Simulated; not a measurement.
**Relativity in LaAg**

```yaml
crystal:
  lattice:
    - [3.76000, 0.00000, 0.00000]
    - [0.00000, 3.76000, 0.00000]
    - [0.00000, 0.00000, 3.76000]
  atoms:
    - { symbol: La, position: [0.50000, 0.50000, 0.50000] }
    - { symbol: Ag, position: [0.00000, 0.00000, 0.00000] }
```

Atom numbers follow the list: La1, Ag2.

The cell is COD entry 9008798, as deposited and not checked against the literature; nothing was relaxed.

One fixed cell is solved with PBE by LAPW (all electrons) under different relativistic treatments. Pressure is positive in compression.

Sampling and basis: a Γ-centred 9×9×9 k mesh, Fermi–Dirac smearing of 0.08 eV, basis error target 0.25 meV/atom, no spin polarisation.

| setting | P (GPa) |
| --- | --- |
| scalar-relativistic | 3.26 |
| non-relativistic | 5.79 |
| with spin–orbit coupling | 3.21 |
| scalar-relativistic, inner shells corrected to Dirac | 3.27 |

Time and hardware: 4 timed runs behind this (inputs of 2 atoms) needed 20 s to 2.7 min of wall time each, on one thread (processor not recorded). The program was a development build.
